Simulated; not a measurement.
Crystal: Pd.

```xyz
1
Lattice="-1.5723 1.5723 1.5723 1.5723 -1.5723 1.5723 1.5723 1.5723 -1.5723" Properties=species:S:1:pos:R:3 pbc="T T T"
Pd    0.0000    0.0000    0.0000
```

This isn't the form of Pd at room conditions, which is fcc.

Base run:

- Program: an electronic-structure code
- Functional: r2SCAN
- Potentials or basis: all-electron LAPW, scalar-relativistic
- Cutoff: 273 eV (chosen from the basis error)
- Basis error allowed: 0.001 eV/atom
- k mesh: 12 × 12 × 12
- Occupations: fermi-dirac, width 0.05 eV
- Spin: no spin polarisation

Its results: pressure -5.6 GPa.

The run is repeated on the same cell with these changes: functional from r2SCAN to PBEsol. What comes out?

Pressure -10.0 GPa.

Wall-clock times: PBEsol band structure, 9.1 s; r2SCAN band structure, 11 s. They ran on one thread of Arm Neoverse V1. Each time covers all that its run computed. The hosts were shared with other jobs. The program was a development build.
